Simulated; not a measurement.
Input and command of a calculation (plane waves; scalar-relativistic PAW potentials unless the input names others):

```yaml
crystal:
  lattice:
    - [0.0, 2.6915752, 2.6915752]
    - [2.6915752, 0.0, 2.6915752]
    - [2.6915752, 2.6915752, 0.0]
  atoms:
    - { symbol: Sr, position: [0.5, 0.5, 0.5] }
    - { symbol: Sr, position: [0.75, 0.75, 0.75] }
    - { symbol: Rh, position: [0.125, 0.125, 0.125] }
    - { symbol: Rh, position: [0.625, 0.125, 0.125] }
    - { symbol: Rh, position: [0.125, 0.125, 0.625] }
    - { symbol: Rh, position: [0.125, 0.625, 0.125] }
basis:
  ecutwfc: 500
kpoints:
  mp_grid: { grid: [8, 8, 8] }
hamiltonian:
  xc: r2scan
scf:
  occupations: { method: gaussian, width: 0.1 }
  max_iter: 100
output:
  forces: true
  eigenvalues: true
  stress: true
```

```bash
dft run input.yaml --threads 1 --pin off --max-ram 2560MiB --backend cpu --events-out ev --progress --plain --runs-dir out
```

Abridged log:
```
Pseudopotentials: kind: paw
Pseudopotential: Sr, paw, valence charge 10, recommended cutoff 500 eV (meta_gga)
Pseudopotential: Rh, paw, valence charge 17, recommended cutoff 500 eV (meta_gga)
Functional definition: r2SCAN
Crystal: 6 atoms, lattice volume = 38.999 Å³
Basis set: ecut = 500 eV, 965 PW (Γ), exchange–correlation on 120×120×120 points (64 copies of the dense FFT grid, shifted against one another)
Bands: 53, of which v1, the nominal top of the filled ones, is band 44 counted from 1 (43 counted from 0)
Symmetry: 48 space group operations
Space group: Fd-3m (ITA 227), of the structure as read, at distance tolerance 3.4e-5 Å
k-points: 29 of 512
Initial density: superposition of atomic densities (neutral atoms: chi_scale 0, normalization atom), corrected by the library's trained network
Initial wavefunctions: pseudopotential atomic-orbital guess
Functional: x = r2scan, c = r2scan; τ floored in thin density (d = 2e-4 eV/Å³)
SCF iter   1: F=—  HF=-32652.901541 eV  |F-HF|=—  |Δ(HF+E_count)|=         —  Δρ=1.50e-1  dr2=1.52e1  dr2_τ=5.09e0  ethr=1.77e-3  ⟨swp⟩=9.6  Hψ=8067  notcnv=0  defer=12
SCF iter   2: F=—  HF=-32651.235695 eV  |F-HF|=—  |Δ(HF+E_count)|=    1.67e0  Δρ=7.51e-2  dr2=3.18e0  dr2_τ=2.55e-1  ethr=1.77e-3  ⟨swp⟩=3.5  Hψ=3207  notcnv=0  defer=70
SCF iter   3: F=—  HF=-32651.017125 eV  |F-HF|=—  |Δ(HF+E_count)|=   2.19e-1  Δρ=2.62e-2  dr2=2.03e-1  dr2_τ=2.23e-2  ethr=1.77e-3  ⟨swp⟩=3.1  Hψ=3072  notcnv=0  defer=68
SCF iter   4: F=—  HF=-32651.005305 eV  |F-HF|=—  |Δ(HF+E_count)|=   1.18e-2  Δρ=3.92e-3  dr2=1.99e-3  dr2_τ=4.45e-4  ethr=2.31e-4  ⟨swp⟩=2.2  Hψ=3083  notcnv=0  defer=66
SCF iter   5: F=—  HF=-32651.009046 eV  |F-HF|=—  |Δ(HF+E_count)|=   3.74e-3  Δρ=1.06e-3  dr2=3.18e-4  dr2_τ=4.40e-5  ethr=2.26e-6  ⟨swp⟩=2.2  Hψ=2752  notcnv=0  defer=66
SCF iter   6: F=—  HF=-32651.009048 eV  |F-HF|=—  |Δ(HF+E_count)|=   1.37e-6  Δρ=1.82e-4  dr2=5.47e-6  dr2_τ=1.64e-6  ethr=3.61e-7  ⟨swp⟩=2.2  Hψ=2225  notcnv=0  defer=66
SCF iter   7: F=—  HF=-32651.009047 eV  |F-HF|=—  |Δ(HF+E_count)|=   8.01e-7  Δρ=4.61e-5  dr2=3.34e-7  dr2_τ=5.03e-8  ethr=6.22e-9  ⟨swp⟩=3.1  Hψ=3240  notcnv=0  defer=66
SCF iter   8: F=-32651.009047 eV  HF=-32651.009047 eV  |F-HF|=2.48e-9  |Δ(HF+E_count)|=   2.40e-7  Δρ=6.78e-6  dr2=8.21e-9  dr2_τ=1.12e-9  ethr=1.14e-10  ⟨swp⟩=14.3  Hψ=8151  notcnv=0
SCF 1 converged in 8 iterations: F = -32651.009047 eV  dr2 = 8.21e-9
SCF converged after 8 iterations
Free energy (F): -32651.009047 eV
Harris-Foulkes:  -32651.009047 eV  (|F-HF|=2.48e-9)
Internal energy: -32651.002047 eV  (E = F + TS)
E sigma→0 (E₀):  -32651.005547 eV
Entropy (-TS):   -0.007000 eV (-1.167 meV/atom)
Fermi energy:    52.433359 eV
--- Forces (eV/Å), atoms counted from 1 ---
  atom   1  Sr     0.00000000     0.00000000     0.00000000
  atom   2  Sr     0.00000000     0.00000000     0.00000000
  atom   3  Rh     0.00000000     0.00000000     0.00000000
  atom   4  Rh     0.00000000     0.00000000     0.00000000
  atom   5  Rh     0.00000000     0.00000000     0.00000000
  atom   6  Rh     0.00000000     0.00000000     0.00000000
--- Stress (GPa, compression-positive) ---
     1365.933722       0.000000       0.000000
        0.000000    1365.933722       0.000000
        0.000000       0.000000    1365.933722
  P = ⅓ Tr σ = 1365.9337 GPa (13659.337 kbar)
```

Q: The run was meant for a cell not far from equilibrium. What should be changed?

A: The fault is a lattice far too small (lattice vectors times 0.700). Setting it back cures it. The run converged all the same, with an energy at zero smearing 20.3 eV/atom above the reference's, pressure 1365.93 GPa, largest force 0.000 eV/Å, no gap on the mesh, so convergence alone doesn't show that an input is right. A reference run of the cell with lattice vectors 0.0000 3.8451 3.8451; 3.8451 0.0000 3.8451; 3.8451 3.8451 0.0000 Å and the atoms in their places converged with pressure 0.00 GPa, largest force 0.000 eV/Å, no gap on the mesh.

Time: 4.7 s on 1 thread of Intel(R) Xeon(R) 6975P-C (Granite Rapids), with other jobs on the host, peak memory 0.51 GiB.